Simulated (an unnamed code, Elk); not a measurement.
Along the shortest CsBr bond

```
Cs Br
1.0
     4.28600    0.00000    0.00000
     0.00000    4.28600    0.00000
     0.00000    0.00000    4.28600
Cs Br
1 1
Direct
  0.00000 0.00000 0.00000
  0.50000 0.50000 0.50000
```

Atoms are numbered in the order listed.

The conventional cell has a = 4.286 Å, b = 4.286 Å, c = 4.286 Å, α = 90.00°, β = 90.00°, γ = 90.00°. Cs (atom 1) has 8 Br at 3.71 Å as nearest neighbours. Br (atom 2) has 8 Cs at 3.71 Å as nearest neighbours.

The cell is COD entry 9008788, as deposited and not checked against the literature; nothing was relaxed. It is an old determination, and later ones may differ.

No spin–orbit coupling, which matters for the heavy atoms here.

Method: DFT, PBE, all-electron APW+lo, Dirac cores, scalar-relativistic bands in Elk 11.2.3 with local patches.

The runs use a Γ-centred 6×6×6 k mesh, Fermi–Dirac smearing of 0.0272 eV, R·Kmax = 8 on the mean sphere radius, lmax = 10, no spin polarisation; local orbitals for empty d or f shells were added to the species files; the unnamed code's LAPW agrees with Elk's plain run of this crystal within 0.15 eV in the gap (where the two part, Elk's levels and gaps are left out).

The line runs from the nucleus of Br2 to its nearest neighbour, Cs1 or a periodic image of it, 3.712 Å away.

Sphere radii: Cs 2.80, Br 2.40 bohr.

The ELF can kink where the line crosses a sphere's surface.

Task: Where is the density lowest on the line, and how low?

Result: 0.063 e/Å³, about 1.89 Å from Br2, where the ELF is 0.05.

The profile (rows next to the minimum left out):

```tsv
x (Å)	density (e/Å³)	ELF
0.126	296	0.32
0.315	42.9	0.76
0.503	4.99	0.25
0.692	1.61	0.34
0.881	0.898	0.74
1.069	0.497	0.82
1.258	0.266	0.77
2.391	0.244	0.66
2.579	0.502	0.79
2.768	0.98	0.70
2.957	1.9	0.34
3.146	6.05	0.38
3.334	32.1	0.77
3.523	183	0.48
```

Wall-clock times with 2 atoms in the input: unnamed code, 17 s on one thread of Arm Neoverse V2. The hosts were shared with other jobs. The unnamed code was a development build.
